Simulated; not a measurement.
# CsSnBr3: properties at the relaxed cell

The task, for CsSnBr3: relax it again with other functionals.

Method: DFT PBE, scalar-relativistic, plane waves, PAW.

1 further run of the same task is left out (set aside as unsound or not needed).

**Experimental background.**

From “Influence of hidden halogen mobility on local structure of CsSn(Cl1−xBrx)3 mixed-halide perovskites by solid-state NMR”, 2020, pmc:8179406, for a powder of CsSnBr3 at 300 K: lattice constant a 5.8031 ± 0.0003 Å.

How close the calculation comes is told below.

## (1) The system as given

Symmetry: Pm-3m, No. 221, cubic system. The conventional cell has a = 5.895 Å, b = 5.895 Å, c = 5.895 Å, α = 90.00°, β = 90.00°, γ = 90.00°. Around Cs (site symmetry m-3m) lie 12 Br at 4.17 Å. Sn (site symmetry m-3m) is surrounded by 6 Br at 2.95 Å. Around Br (site symmetry 4/mmm) lie 2 Sn at 2.95 Å and 4 Cs at 4.17 Å.

Structure file:

```xyz
5
Lattice="5.8953 0.0000 0.0000 0.0000 5.8953 0.0000 0.0000 0.0000 5.8953" Properties=species:S:1:pos:R:3 pbc="T T T"
Cs    0.0000    0.0000    0.0000
Sn    2.9476    2.9476    2.9476
Br    2.9476    0.0000    2.9476
Br    2.9476    2.9476    0.0000
Br    0.0000    2.9476    2.9476
```

It goes back to an entry of the Materials Project.

It is the result of an earlier relaxation at this level (volume 40.98 Å³/atom; gap on the mesh: 0.65 eV).

## (2) The cell under PBEsol

input.yaml reads:

```yaml
crystal:
  lattice:
    - [5.8952858325, 0.0, 0.0]
    - [0.0, 5.8952858325, 0.0]
    - [0.0, 0.0, 5.8952858325]
  atoms:
    - { symbol: Cs, position: [0.0, 0.0, 0.0] }
    - { symbol: Sn, position: [0.5, 0.5, 0.5] }
    - { symbol: Br, position: [0.5, 0.0, 0.5] }
    - { symbol: Br, position: [0.5, 0.5, 0.0] }
    - { symbol: Br, position: [0.0, 0.5, 0.5] }
basis:
  ecutwfc: 420
kpoints:
  mp_grid: { grid: [6, 6, 6] }
hamiltonian:
  xc: pbesol
scf:
  occupations: { method: gaussian, width: 0.02 }
output:
  forces: true
  stress: true
  eigenvalues: true
relax:
  adjacent_minimum: "off"
  f_tol: 0.005
  max_steps: 50
  cell: { stress_tol: 0.05 }
```

Launch:

```sh
> dft run input.yaml --threads 1 --pin off --max-ram 2560MiB --backend cpu --events-out ev --progress --plain --runs-dir out
```

What it wrote:

```text
Warning: RAYON_NUM_THREADS=1 ignored (pool sized by the plan → 1); use --threads N
Engine: dft, x86_64-unknown-linux-gnu
Pseudopotentials: kind: paw
Pseudopotential: Cs, paw, valence charge 9, recommended cutoff 420 eV (normal), Cs.paw
Pseudopotential: Sn, paw, valence charge 14, recommended cutoff 420 eV (normal), Sn.paw
Pseudopotential: Br, paw, valence charge 7, recommended cutoff 420 eV (normal), Br.paw
Functional definition: PBEsol
  exchange = pbesol_x
  correlation = pbesol_c
Crystal: 5 atoms, lattice volume = 204.887 Å³
Basis set: ecut = 420 eV, 3959 PW (Γ), exchange–correlation on 80×80×80 points (8 copies of the dense FFT grid, shifted against one another)
Bands: 27, of which v1, the nominal top of the filled ones, is band 22 counted from 1 (21 counted from 0)
Symmetry: 48 space group operations
Space group: Pm-3m (ITA 221), of the structure as read, at distance tolerance 5.9e-5 Å
k-points: 20 of 216
Non-local potential: Cs, projectors of the file, l = 0: 3, l = 1: 2, l = 2: 2, l = 3: 2
Non-local potential: Sn, projectors of the file, l = 0: 2, l = 1: 2, l = 2: 2, l = 3: 2
Non-local potential: Br, projectors of the file, l = 0: 2, l = 1: 2, l = 2: 2
PAW form: soft (Blöchl's): semilocal exchange-correlation on the pseudo side does not see the compensation charge
PAW frozen core: Cs, regenerated for the run's functional, and the local potential with it (the file was generated under x = pbe(κ = 0.804, μ = 0.2195149727645171), c = pbe(β = 0.06672455060314922))
PAW frozen core: Sn, regenerated for the run's functional, and the local potential with it (the file was generated under x = pbe(κ = 0.804, μ = 0.2195149727645171), c = pbe(β = 0.06672455060314922))
PAW frozen core: Br, regenerated for the run's functional, and the local potential with it (the file was generated under x = pbe(κ = 0.804, μ = 0.2195149727645171), c = pbe(β = 0.06672455060314922))
PAW one-centre angular grid: Cs, 194 points (default); XC on 64 Gauss nodes
PAW one-centre angular grid: Sn, 590 points (default); XC on 64 Gauss nodes
PAW one-centre angular grid: Br, 110 points (default); XC on 64 Gauss nodes
Initial density: superposition of atomic densities (neutral atoms: chi_scale 0, normalization atom), corrected by the library's trained network
Initial wavefunctions: pseudopotential atomic-orbital guess
Functional: x = pbesol(κ = 0.804, μ = 0.12345679012345678), c = pbesol(β = 0.046)
SCF iter   1: F=—  HF=-19751.002015 eV  |F-HF|=—  |Δ(HF+E_count)|=         —  Δρ=1.43e-3  dr2=6.84e-3  ethr=1.77e-3  ⟨swp⟩=8.0  Hψ=2846  notcnv=0
preconditioner: auto → Resta (q_TF=auto, 2.111 Å⁻¹)  ε∞=3.7  [insulator: Δε(μ)=0.557 eV  Ē_g=8.049 eV  σ=0.020 eV  W_gap=1.00  n_scr=26 (ndim 8)  ℏωp=13.2 eV  f_vac=0.058  D(μ)=0.00/eV (n_scr^D=0)  ε∞_Penn≈3.7]
SCF iter   2: F=—  HF=-19751.000803 eV  |F-HF|=—  |Δ(HF+E_count)|=   1.21e-3  Δρ=7.88e-4  dr2=2.32e-3  ethr=1.55e-5  ⟨swp⟩=2.4  Hψ=1151  notcnv=0  defer=20
SCF iter   3: F=—  HF=-19751.000708 eV  |F-HF|=—  |Δ(HF+E_count)|=   9.47e-5  Δρ=2.55e-4  dr2=1.83e-4  ethr=5.28e-6  ⟨swp⟩=2.4  Hψ=1030  notcnv=0  defer=20
SCF iter   4: F=—  HF=-19751.000690 eV  |F-HF|=—  |Δ(HF+E_count)|=   1.83e-5  Δρ=9.94e-5  dr2=4.24e-5  ethr=4.17e-7  ⟨swp⟩=2.0  Hψ=934  notcnv=0  defer=20
SCF iter   5: F=—  HF=-19751.000718 eV  |F-HF|=—  |Δ(HF+E_count)|=   2.87e-5  Δρ=2.17e-5  dr2=2.53e-6  ethr=9.63e-8  ⟨swp⟩=2.0  Hψ=941  notcnv=0  defer=20
SCF iter   6: F=—  HF=-19751.000720 eV  |F-HF|=—  |Δ(HF+E_count)|=   1.40e-6  Δρ=7.38e-6  dr2=1.89e-7  ethr=5.75e-9  ⟨swp⟩=2.0  Hψ=804  notcnv=0  defer=20
SCF iter   7: F=-19751.000720 eV  HF=-19751.000720 eV  |F-HF|=6.36e-9  |Δ(HF+E_count)|=   1.59e-7  Δρ=1.73e-6  dr2=5.56e-9  ethr=2.27e-10  ⟨swp⟩=11.0  Hψ=2829  notcnv=0
SCF 1 converged in 7 iterations: F = -19751.000720 eV  dr2 = 5.56e-9
relax step   1: F+E_penalty+E_count = -19751.00071994 eV  Δ(F+E_penalty+E_count) = +0.000e0 eV  max|allowed force component| = 4.542e-28 eV/Å  Δτ_max = 0.0000 Å  P = -1.285 GPa  Ω = 204.887 Å³  (7 SCF iters, dr2 threshold 1.00e-7 eV, accepted)
Crystal: 5 atoms, lattice volume = 197.911 Å³
Basis set: ecut = 420 eV, 3887 PW (Γ), exchange–correlation on 80×80×80 points (8 copies of the dense FFT grid, shifted against one another)
Initial density: handed on by an earlier stage of this run
Initial wavefunctions: those handed on with the density
iter 1 solved again at ethr=9.78e-6 eV; its pass at ethr=3.10e-3 eV (dr2=4.30e-3 eV) is discarded
SCF iter   1: F=—  HF=-19751.045967 eV  |F-HF|=—  |Δ(HF+E_count)|=         —  Δρ=8.51e-4  dr2=4.17e-3  ethr=9.78e-6  ⟨swp⟩=2.5  Hψ=3437  notcnv=0
preconditioner: auto → Resta (q_TF=auto, 2.124 Å⁻¹)  ε∞=3.7  [insulator: Δε(μ)=0.378 eV  Ē_g=8.151 eV  σ=0.020 eV  W_gap=1.00  n_scr=26 (ndim 8)  ℏωp=13.5 eV  f_vac=0.042  D(μ)=0.00/eV (n_scr^D=0)  ε∞_Penn≈3.7]
SCF iter   2: F=—  HF=-19751.044683 eV  |F-HF|=—  |Δ(HF+E_count)|=   1.28e-3  Δρ=4.12e-4  dr2=9.43e-4  ethr=9.49e-6  ⟨swp⟩=2.7  Hψ=766  notcnv=0
SCF iter   3: F=—  HF=-19751.044332 eV  |F-HF|=—  |Δ(HF+E_count)|=   3.51e-4  Δρ=1.42e-4  dr2=9.35e-5  ethr=2.14e-6  ⟨swp⟩=2.2  Hψ=789  notcnv=0
SCF iter   4: F=—  HF=-19751.044329 eV  |F-HF|=—  |Δ(HF+E_count)|=   2.29e-6  Δρ=2.93e-5  dr2=3.64e-6  ethr=2.12e-7  ⟨swp⟩=2.2  Hψ=790  notcnv=0
SCF iter   5: F=-19751.044331 eV  HF=-19751.044331 eV  |F-HF|=6.69e-8  |Δ(HF+E_count)|=   1.66e-6  Δρ=6.23e-6  dr2=1.07e-7  ethr=1.14e-9  ⟨swp⟩=8.3  Hψ=2864  notcnv=0
SCF 2 converged in 5 iterations: F = -19751.044331 eV  dr2 = 1.07e-7
relax step   2: F+E_penalty+E_count = -19751.04433117 eV  Δ(F+E_penalty+E_count) = -4.361e-2 eV  max|allowed force component| = 1.428e-28 eV/Å  Δτ_max = 0.0000 Å  P = -0.672 GPa  Ω = 197.911 Å³  energy of the carried Pulay correction = +5.440e-4 eV  (5 SCF iters, dr2 threshold 5.00e-7 eV, accepted)
Crystal: 5 atoms, lattice volume = 190.789 Å³
Basis set: ecut = 420 eV, 3743 PW (Γ), exchange–correlation on 80×80×80 points (8 copies of the dense FFT grid, shifted against one another)
iter 1 solved again at ethr=1.05e-5 eV; its pass at ethr=3.10e-3 eV (dr2=4.60e-3 eV) is discarded
SCF iter   1: F=—  HF=-19751.060017 eV  |F-HF|=—  |Δ(HF+E_count)|=         —  Δρ=9.02e-4  dr2=4.45e-3  ethr=1.05e-5  ⟨swp⟩=2.6  Hψ=3501  notcnv=0
preconditioner: auto → Resta (q_TF=auto, 2.137 Å⁻¹)  ε∞=3.7  [insulator: Δε(μ)=0.179 eV  Ē_g=8.279 eV  σ=0.020 eV  W_gap=1.00  n_scr=26 (ndim 8)  ℏωp=13.7 eV  f_vac=0.041  D(μ)=0.00/eV (n_scr^D=0)  ε∞_Penn≈3.7]
SCF iter   2: F=—  HF=-19751.058657 eV  |F-HF|=—  |Δ(HF+E_count)|=   1.36e-3  Δρ=4.46e-4  dr2=1.03e-3  ethr=1.01e-5  ⟨swp⟩=2.6  Hψ=790  notcnv=0
SCF iter   3: F=—  HF=-19751.058275 eV  |F-HF|=—  |Δ(HF+E_count)|=   3.82e-4  Δρ=1.47e-4  dr2=9.44e-5  ethr=2.35e-6  ⟨swp⟩=2.1  Hψ=801  notcnv=0
SCF iter   4: F=—  HF=-19751.058253 eV  |F-HF|=—  |Δ(HF+E_count)|=   2.20e-5  Δρ=3.16e-5  dr2=3.75e-6  ethr=2.15e-7  ⟨swp⟩=2.6  Hψ=942  notcnv=0
SCF iter   5: F=-19751.058255 eV  HF=-19751.058255 eV  |F-HF|=3.24e-8  |Δ(HF+E_count)|=   1.63e-6  Δρ=8.83e-6  dr2=1.58e-7  ethr=1.14e-9  ⟨swp⟩=8.4  Hψ=2891  notcnv=0
SCF 3 converged in 5 iterations: F = -19751.058255 eV  dr2 = 1.58e-7
relax step   3: F+E_penalty+E_count = -19751.05825482 eV  Δ(F+E_penalty+E_count) = -1.392e-2 eV  max|allowed force component| = 1.210e-29 eV/Å  Δτ_max = 0.0000 Å  P = +0.099 GPa  Ω = 190.789 Å³  energy of the carried Pulay correction = +1.119e-3 eV  (5 SCF iters, dr2 threshold 5.00e-7 eV, accepted)
Crystal: 5 atoms, lattice volume = 191.632 Å³
iter 1 solved again at ethr=2.59e-7 eV; its pass at ethr=3.10e-3 eV (dr2=1.14e-4 eV) is discarded
SCF iter   1: F=—  HF=-19751.058465 eV  |F-HF|=—  |Δ(HF+E_count)|=         —  Δρ=1.11e-4  dr2=6.62e-5  ethr=2.59e-7  ⟨swp⟩=3.3  Hψ=3177  notcnv=0
preconditioner: auto → Resta (q_TF=auto, 2.135 Å⁻¹)  ε∞=3.7  [insulator: Δε(μ)=0.220 eV  Ē_g=8.275 eV  σ=0.020 eV  W_gap=1.00  n_scr=26 (ndim 8)  ℏωp=13.7 eV  f_vac=0.041  D(μ)=0.00/eV (n_scr^D=0)  ε∞_Penn≈3.7]
SCF iter   2: F=—  HF=-19751.058442 eV  |F-HF|=—  |Δ(HF+E_count)|=   2.26e-5  Δρ=5.49e-5  dr2=1.54e-5  ethr=1.51e-7  ⟨swp⟩=2.5  Hψ=729  notcnv=0
SCF iter   3: F=—  HF=-19751.058441 eV  |F-HF|=—  |Δ(HF+E_count)|=   1.17e-6  Δρ=1.71e-5  dr2=1.19e-6  ethr=3.49e-8  ⟨swp⟩=2.0  Hψ=788  notcnv=0
SCF iter   4: F=—  HF=-19751.058441 eV  |F-HF|=—  |Δ(HF+E_count)|=   2.34e-7  Δρ=3.41e-6  dr2=4.78e-8  ethr=2.70e-9  ⟨swp⟩=2.5  Hψ=912  notcnv=0
SCF iter   5: F=-19751.058441 eV  HF=-19751.058441 eV  |F-HF|=4.37e-10  |Δ(HF+E_count)|=   1.99e-8  Δρ=1.01e-6  dr2=2.27e-9  ethr=5.55e-11  ⟨swp⟩=6.5  Hψ=2510  notcnv=0
SCF 4 converged in 5 iterations: F = -19751.058441 eV  dr2 = 2.27e-9
relax step   4: F+E_penalty+E_count = -19751.05844062 eV  Δ(F+E_penalty+E_count) = -1.858e-4 eV  max|allowed force component| = 6.574e-30 eV/Å  Δτ_max = 0.0000 Å  P = -0.001 GPa  Ω = 191.632 Å³  energy of the carried Pulay correction = +1.050e-3 eV  (5 SCF iters, dr2 threshold 2.44e-8 eV, accepted)
Initial wavefunctions: pseudopotential atomic-orbital guess (no wavefunctions were taken with the density)
iter 1 solved again at ethr=2.82e-7 eV; its pass at ethr=3.10e-3 eV (dr2=1.24e-4 eV) is discarded
SCF iter   1: F=—  HF=-19751.057350 eV  |F-HF|=—  |Δ(HF+E_count)|=         —  Δρ=4.03e-5  dr2=4.38e-7  ethr=2.82e-7  ⟨swp⟩=3.5  Hψ=4554  notcnv=0
preconditioner: auto → Resta (q_TF=auto, 2.135 Å⁻¹)  ε∞=3.7  [insulator: Δε(μ)=0.218 eV  Ē_g=8.274 eV  σ=0.020 eV  W_gap=1.00  n_scr=26 (ndim 8)  ℏωp=13.7 eV  f_vac=0.041  D(μ)=0.00/eV (n_scr^D=0)  ε∞_Penn≈3.7]
SCF iter   2: F=—  HF=-19751.057349 eV  |F-HF|=—  |Δ(HF+E_count)|=   1.41e-6  Δρ=2.05e-5  dr2=1.15e-7  ethr=9.95e-10  ⟨swp⟩=2.5  Hψ=976  notcnv=0
SCF iter   3: F=—  HF=-19751.057349 eV  |F-HF|=—  |Δ(HF+E_count)|=   4.52e-7  Δρ=3.39e-6  dr2=4.01e-9  ethr=2.62e-10  ⟨swp⟩=2.0  Hψ=740  notcnv=0
SCF iter   4: F=—  HF=-19751.057349 eV  |F-HF|=—  |Δ(HF+E_count)|=   1.05e-8  Δρ=2.64e-7  dr2=6.43e-11  ethr=9.11e-12  ⟨swp⟩=2.0  Hψ=966  notcnv=0
SCF iter   5: F=-19751.057349 eV  HF=-19751.057349 eV  |F-HF|=1.09e-11  |Δ(HF+E_count)|=  4.00e-11  Δρ=6.24e-8  dr2=4.70e-12  ethr=1.00e-12  ⟨swp⟩=5.5  Hψ=2164  notcnv=0
SCF 5 converged in 5 iterations: F = -19751.057349 eV  dr2 = 4.70e-12
relax step   5: F+E_penalty+E_count = -19751.05734940 eV  Δ(F+E_penalty+E_count) = +1.091e-3 eV  max|allowed force component| = 1.429e-29 eV/Å  Δτ_max = 0.0000 Å  P = -0.000 GPa  Ω = 191.632 Å³  stress off target by 2.60e-4 GPa  SCF on the basis re-selected at this cell (its energy is not comparable with the rows above)  (5 SCF iters)
basis re-selected at this cell: Δ(F+E_penalty+E_count) = +1.091e-3 eV, ΔP = +0.001 GPa vs the last step (what re-selecting the basis moved, of the pressure what is left beyond the Pulay correction that the steps carried, after the strain that the cell walked since its last selection, with what the two solves' SCF thresholds leave and, on support functions, any second-order correction that the steps lacked; it is no measure of the basis error at this ecutwfc). This SCF's stress stands 2.60e-4 GPa from its target on what of the cell is left free (relax.cell.stress_tol is 5.00e-2 GPa) and its largest allowed force component is 1.43e-29 eV/Å (relax.f_tol is 5.00e-3 eV/Å): within both
SCF converged after 5 iterations
Free energy (F): -19751.057349 eV
Harris-Foulkes:  -19751.057349 eV  (|F-HF|=1.09e-11)
Internal energy: -19751.057349 eV  (E = F + TS)
E sigma→0 (E₀):  -19751.057349 eV
Fermi energy:    5.118285 eV
--- Per-component energies (eV) ---
  E_band       = -278.758411
  E_kinetic    = 727.510765
  E_local      = -2494.741291  (includes V_loc(G=0)·N_el)
  E_nonlocal   = 211.755586
  E_hartree    = 1108.104449
  E_xc         = -1337.648751
  E_vxc        = -535.468677  (∫ρ·V_xc dr)
  E_paw        = -15652.728066  (= ΣΔE_a)
  E_vpaw       = -404.023756  (= ΣTr[D̂ρ^β])
  E_aug_tail   = -0.000002  (compensation charges beyond the density's cutoff)
  E_ewald      = -2314.015848
  E_core_change = 0.705811  (= ΣΔE_core)
  E_smearing   = -0.000000  (= −TS)
  E_closure    = -0.000000  (closes the sum)
  Σ components = -19751.057349   (vs F -19751.057349, Δ=0.00e0)
--- Forces (eV/Å), atoms counted from 1 ---
  atom   1  Cs     0.00000000    -0.00000000     0.00000000
  atom   2  Sn     0.00000000     0.00000000     0.00000000
  atom   3  Br    -0.00000000    -0.00000000     0.00000000
  atom   4  Br     0.00000000    -0.00000000     0.00000000
  atom   5  Br    -0.00000000    -0.00000000     0.00000000
  max |Σ_I F_I| component: 1.27e-29 eV/Å
--- Stress (GPa, compression-positive) ---
       -0.000260      -0.000000      -0.000000
       -0.000000      -0.000260      -0.000000
       -0.000000      -0.000000      -0.000260
  P = ⅓ Tr σ = -0.0003 GPa (-0.003 kbar)
--- Band table (eV; the first three rows and the last of 20) ---
  k-point 0: bands = ["-17.4350", "-17.2734", "-17.2734", "-17.2353", "-17.2353", "-17.2353", "-11.0035", "-10.4088", "-10.4088", "-4.2230", "-4.2230", "-4.2230", "-1.4519", "-0.6487", "-0.6487", "-0.6487", "1.6981", "1.6981", "1.6981", "1.8524", "1.8524", "1.8524", "6.8974", "7.9168", "7.9168", "8.5611", "8.5611"]
  k-point 1: bands = ["-17.4346", "-17.2734", "-17.2714", "-17.2354", "-17.2354", "-17.2353", "-10.9741", "-10.4488", "-10.4081", "-4.2184", "-4.2184", "-4.2178", "-1.9953", "-0.6263", "-0.6263", "0.0965", "1.6566", "1.6566", "1.6580", "1.8119", "1.8119", "1.8710", "7.1945", "8.0997", "8.1489", "8.6661", "8.7668"]
  k-point 2: bands = ["-17.4338", "-17.2734", "-17.2675", "-17.2355", "-17.2355", "-17.2353", "-10.8960", "-10.5483", "-10.4069", "-4.2092", "-4.2092", "-4.2079", "-2.4995", "-0.5790", "-0.5790", "0.8324", "1.5616", "1.5616", "1.5812", "1.7444", "1.7444", "2.2803", "7.2608", "7.9326", "8.5862", "8.6979", "8.9706"]
  k-point 19: bands = ["-17.4310", "-17.2615", "-17.2615", "-17.2358", "-17.2358", "-17.2358", "-10.6190", "-10.6190", "-10.6190", "-4.2693", "-4.2693", "-4.2693", "-4.2142", "0.8894", "0.8894", "0.8894", "1.4220", "1.4220", "2.2411", "2.2411", "2.2411", "5.0101", "5.2285", "5.2285", "5.2285", "8.3981", "9.0646"]
--- Relaxed structure (4 steps of the walk, 4 accepted, 1 SCFs on fresh bases) ---
  F+E_penalty+E_count = -19751.05734940 eV   max|allowed force component| = 1.429e-29 eV/Å   (the final SCF, on the basis selected at the relaxed cell)
  cell:  # Å, volume = 191.6319 Å³
    - [5.76530930288526, -1.0111132208032987e-33, 3.5308715647099327e-34]
    - [-1.781485198558193e-33, 5.76530930288526, 1.2839532962581572e-34]
    - [-1.6049416203226964e-34, 1.2839532962581572e-34, 5.76530930288526]
  atoms:
    - { symbol: Cs, position: [5.444830554215982e-36, -5.118140717814677e-35, -9.800694992029809e-36] }
    - { symbol: Sn, position: [0.5, 0.5, 0.5] }
    - { symbol: Br, position: [0.5, -1.3067593321941158e-35, 0.5] }
    - { symbol: Br, position: [0.5, 0.5, -9.80069499139594e-36] }
    - { symbol: Br, position: [-1.524552554197357e-34, 0.5, 0.5] }
```

Run time: 9.1 s. Hardware: 1 thread of AMD EPYC 9R45 (Zen 5), shared host; peak memory 0.54 GiB.

Relaxation path:

```
step  E - E(step 1) (eV/cell)  largest force component (eV/Å)  pressure (GPa)  volume (Å³)
   1                   0.0000                          0.0000           -1.28       204.89
   2                  -0.0436                          0.0000           -0.67       197.91
   3                  -0.0575                          0.0000            0.10       190.79
   4                  -0.0577                          0.0000            0.00       191.63
   5                  -0.0566                          0.0000            0.00       191.63
```

Step 1 is the start. Step 5 repeats the geometry before it on a plane-wave basis chosen anew for that cell, so its energy need not be comparable with the rows above.

|  | before | after | change |
| --- | --- | --- | --- |
| a (Å) | 5.895 | 5.765 | -2.2 % |
| b (Å) | 5.895 | 5.765 | -2.2 % |
| c (Å) | 5.895 | 5.765 | -2.2 % |
| volume (Å³/atom) | 40.98 | 38.33 | -6.5 % |
| shortest distance (Å) | 2.948 | 2.883 | -2.2 % |
| space group (0.01 Å) | Pm-3m | Pm-3m | same |

Forces and stress were held to the start's 48 operations: a distortion of lower symmetry was not tested.

(Continued in part 2 of 2.)
